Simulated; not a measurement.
C interstitial in SiO2

All numbers below come from an electronic-structure code, DFT PBE, scalar-relativistic, plane waves, PAW. Run with 420 eV cutoff, 2×2×2 k-mesh, shifted by half a step, Gaussian smearing of 0.01 eV, collinear spin in charge +1, +3 alone.

Host crystal, relaxed:

```xyz
9
Lattice="5.0200 0.0000 0.0000 -2.5100 4.3475 0.0000 0.0000 0.0000 5.5095" Properties=species:S:1:pos:R:3 pbc="T T T"
Si    1.3139    2.2758    0.0000
Si   -1.1961    2.0717    3.6730
Si    2.3922    0.0000    1.8365
O     0.2436    1.8019    4.3777
O     0.8277    3.6576    0.7047
O    -1.0714    3.2356    2.5412
O     1.4386    1.1119    1.1318
O     3.3378    0.6899    2.9683
O     2.7537    2.5456    4.8048
```

Supercell of 27 atoms, rows in host cell vectors: 1 1 -1; 0 -1 -1; -1 0 -1. Atoms relax at the host's cell from a start displaced at random by 0.06 Å near the defect, so other minima may exist. The cell is small, so energies carry finite-size errors of tenths of an eV. The host's Kohn–Sham gap is 5.68 eV. Atoms are taken from and returned to the elements' standard states. Charged cells are corrected for image charges with the computed static dielectric tensor (mean 4.6) and aligned with the host's potential at far atoms (alignment terms reach 1.63 eV; the program doubts the alignment in some charges, where it is up to 1.63 eV). No band-filling term is added, and the Fermi level counts from the host's valence band top.

Defect: C interstitial at (0.000, 0.333, 0.167) of the host cell.

(1) What is the formation energy of the neutral defect?

(2) Does the neutral defect carry a moment, and how do its surroundings relax?

(3) Charges +3, +2, +1, 0 were computed. Which is stable where in the gap?

Answers

(1) 8.03 eV.

(2) The neutral run had no spin polarisation, so a moment wasn't tested. The nearest neighbours before are 2 O at 2.31 Å, 2 O at 2.34 Å, 2 O at 2.42 Å, 2 Si at 2.48 Å; after relaxation the atoms near the site are 1 O at 1.46 Å; the largest move is 0.57 Å.

(3) Among the charges computed the stable one is +2 at the valence band top, changing to +1 at 2.34 eV, changing to 0 at 2.78 eV. In charge +3 the extra carrier would gain by moving to a band edge of the host, so it isn't bound in the gap. Other sites of the defect weren't tried. Levels between neighbouring charges: (+3/+2) -1.18 eV, (+2/+1) 2.34 eV, (+1/0) 2.78 eV.

Run times: 8 of the runs behind this (inputs of 2 to 28 atoms) needed 1.4 s to 2.9 min of wall time each (median 67 s), on 1 to 4 threads of Intel Xeon Platinum 8259CL (Skylake/Cascade Lake), where recorded. Of these: PBE single point (27 atoms), 3.3 s on 4 threads; PBE relaxation (4 runs, 28 atoms), 95 s to 2.9 min each on 4 threads. Launch command of the longest: `dft run input.yaml --threads 4 --pin off --max-ram 10240MiB --backend cpu --events-out ev --progress --plain --runs-dir out`. This isn't a like-for-like benchmark. Some machines were shared, and the program was a development build.
